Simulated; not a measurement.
The system is InGaP2.

```
CELL_PARAMETERS angstrom
2.02737 1.17050 6.63434
-2.02737 1.17050 6.63434
0.00000 -2.34101 6.63434
ATOMIC_POSITIONS crystal
In 0.49975 0.49975 0.49975
Ga 0.99978 0.99978 0.99978
P 0.37004 0.37004 0.37004
P 0.88043 0.88043 0.88043
```

The cell comes from a database or a generator and needn't be the stable form of this composition.

A run of the program on this cell left the log below. Logs are shortened: lines on timing, memory, paths and dates and some standing lists are left out, and cuts for length are marked.

```text
Warning: RAYON_NUM_THREADS=2 ignored (pool sized by the plan → 2); use --threads N
Engine: dft, x86_64-unknown-linux-gnu
Pseudopotentials: kind: paw
Pseudopotential: In, paw, valence charge 13, recommended cutoff 420 eV (normal), In.paw
Pseudopotential: Ga, paw, valence charge 13, recommended cutoff 420 eV (normal), Ga.paw
Pseudopotential: P, paw, valence charge 5, recommended cutoff 420 eV (normal), P.paw
Functional definition: PBEsol
  exchange = pbesol_x
  correlation = pbesol_c
Crystal: 4 atoms, lattice volume = 94.462 Å³
Basis set: ecut = 420 eV, 1853 PW (Γ), exchange–correlation on 96×96×96 points (8 copies of the dense FFT grid, shifted against one another)
Bands: 22, of which v1, the nominal top of the filled ones, is band 18 counted from 1 (17 counted from 0)
Symmetry: 6 space group operations
k-points: 150 of 512 (irreducible under 2 space group operations, time reversal used)
Non-local potential: In, projectors of the file, l = 0: 2, l = 1: 2, l = 2: 2, l = 3: 2
Non-local potential: Ga, projectors of the file, l = 0: 2, l = 1: 2, l = 2: 3, l = 3: 1
Non-local potential: P, projectors of the file, l = 0: 2, l = 1: 2, l = 2: 2
PAW form: soft (Blöchl's): semilocal exchange-correlation on the pseudo side does not see the compensation charge
PAW frozen core: In, regenerated for the run's functional, and the local potential with it (the file was generated under x = pbe(κ = 0.804, μ = 0.2195149727645171), c = pbe(β = 0.06672455060314922))
PAW frozen core: Ga, regenerated for the run's functional, and the local potential with it (the file was generated under x = pbe(κ = 0.804, μ = 0.2195149727645171), c = pbe(β = 0.06672455060314922))
PAW frozen core: P, regenerated for the run's functional, and the local potential with it (the file was generated under x = pbe(κ = 0.804, μ = 0.2195149727645171), c = pbe(β = 0.06672455060314922))
PAW one-centre angular grid: In, 590 points (default); XC on 64 Gauss nodes
PAW one-centre angular grid: Ga, 590 points (default); XC on 64 Gauss nodes
PAW one-centre angular grid: P, 110 points (default); XC on 64 Gauss nodes
Initial density: superposition of atomic densities (neutral atoms: chi_scale 0, normalization atom), corrected by the library's trained network
Initial wavefunctions: pseudopotential atomic-orbital guess
Functional: x = pbesol(κ = 0.804, μ = 0.12345679012345678), c = pbesol(β = 0.046)
SCF iter   1: F=—  HF=-10749.762501 eV  |F-HF|=—  |Δ(HF+E_count)|=         —  Δρ=4.94e-3  dr2=4.08e-2  ethr=1.77e-3  ⟨swp⟩=5.4  Hψ=14082  notcnv=0  defer=280
preconditioner: auto → Resta (q_TF=auto, 2.323 Å⁻¹)  ε∞=3.9  [insulator: Δε(μ)=0.480 eV  Ē_g=13.347 eV  n_scr=22 (ndim 8)  ℏωp=22.9 eV  f_vac=0.021  ε∞_Penn≈3.9]
[... 40 lines left out ...]
  E_paw        = -7143.271721  (= ΣΔE_a)
  E_vpaw       = -731.826361  (= ΣTr[D̂ρ^β])
  E_aug_tail   = -0.000082  (compensation charges beyond the density's cutoff)
  E_ewald      = -2491.919914
  E_core_change = 1.191072  (= ΣΔE_core)
  E_smearing   = -0.000000  (= −TS)
  E_closure    = 0.000000  (closes the sum)
  Σ components = -10749.746608   (vs F -10749.746608, Δ=0.00e0)
--- Band table (eV; the first three rows and the last of 150) ---
  k-point 0: bands = ["-8.1559", "-8.0977", "-8.0977", "-8.0393", "-8.0393", "-7.6349", "-7.5788", "-7.5788", "-7.4358", "-7.4358", "-5.2781", "-3.4676", "0.4128", "5.3737", "5.3737", "6.3602", "6.5424", "6.5424", "7.0219", "8.0522", "10.2904", "10.2904"]
  k-point 1: bands = ["-8.1543", "-8.1023", "-8.0940", "-8.0409", "-8.0388", "-7.6418", "-7.5792", "-7.5687", "-7.4417", "-7.4346", "-5.1123", "-3.3590", "0.5097", "4.3036", "5.1877", "5.1999", "6.1691", "6.2192", "8.1230", "8.8617", "10.0601", "10.7354"]
  k-point 2: bands = ["-8.1527", "-8.1117", "-8.0855", "-8.0447", "-8.0369", "-7.6735", "-7.5645", "-7.5466", "-7.4541", "-7.4289", "-4.6399", "-3.0860", "0.6627", "3.0175", "3.5648", "4.8161", "5.4697", "5.6079", "8.6874", "9.4239", "9.9295", "11.4025"]
  k-point 149: bands = ["-8.1539", "-8.0970", "-8.0970", "-8.0387", "-8.0387", "-7.6406", "-7.5798", "-7.5798", "-7.4362", "-7.4362", "-4.7302", "-4.4219", "2.6388", "2.9808", "5.5878", "5.5878", "6.1629", "6.1629", "7.6097", "8.7704", "10.7653", "10.7653"]
--- Dielectric response (ions clamped): 3 representative field directions + reference, inside a basis on a mesh of 1000 k-points (Σ response iterations 18) ---
  ε∞ (high-frequency dielectric tensor):
       11.998994     0.000000     0.000000
        0.000000    11.998994     0.000000
        0.000000     0.000000    11.874044
  Born effective charges Z* (e; rows j = field, columns β = displacement):
    site 0:
         2.44660    0.00000   -0.00000
         0.00000    2.44660   -0.00000
        -0.00000   -0.00000    2.49682
    site 1:
         2.41396    0.00000   -0.00000
         0.00000    2.41396    0.00000
        -0.00000    0.00000    2.22572
    site 2:
        -2.52120   -0.00000    0.00000
        -0.00000   -2.52120   -0.00000
         0.00000   -0.00000   -2.00504
    site 3:
        -2.33936    0.00000    0.00000
         0.00000   -2.33936    0.00000
         0.00000    0.00000   -2.71750
  Z* charge neutrality: 6.251e-3 e pre-enforcement
  solved inside a basis spanned on kpoints, on 10×10×10 k-points transformed towards the longest dipole: ε∞ is read to err by 5.7e-2, Z* by 2.3e-2 e (field_mesh: kpoints solves on kpoints); Z* is corrected for what the basis lacks
```

Question: What input gives this log?

Answer: Born charges and dielectric tensor with PBEsol, no spin polarisation. The files as run (others can give the same):

input.yaml
```yaml
crystal:
  lattice:
    - [2.0273717651, 1.1705036343, 6.6343427726]
    - [-2.0273717651, 1.1705036343, 6.6343427726]
    - [0.0, -2.3410072687, 6.6343427726]
  atoms:
    - { symbol: In, position: [0.499753, 0.499753, 0.499753] }
    - { symbol: Ga, position: [0.999781, 0.999781, 0.999781] }
    - { symbol: P, position: [0.370042, 0.370042, 0.370042] }
    - { symbol: P, position: [0.880425, 0.880425, 0.880425] }
hamiltonian:
  xc: pbesol
  pseudopotentials: { kind: paw }
kpoints:
  mp_grid: { grid: [8, 8, 8] }
scf:
  occupations: { method: fixed }
output:
  eigenvalues: true
dielectric:
  method: response
```

Potentials or basis: built-in PAW.
Run with:
```console
$ dft run input.yaml --threads 2 --pin off --max-ram 5632MiB --backend cpu --events-out ev --progress --plain --runs-dir out
```

Caveat: the gap is small at this level, which inflates the dielectric constant; spin-orbit coupling is left out, which moves the levels of the heavy elements.

Time and hardware: the run behind this (4 atoms in its input) took 2.2 min on 2 threads of Intel Xeon 6975P-C (Granite Rapids), with a peak memory of 1.7 GiB. The host was shared, so the time is rough. The program was a development build.
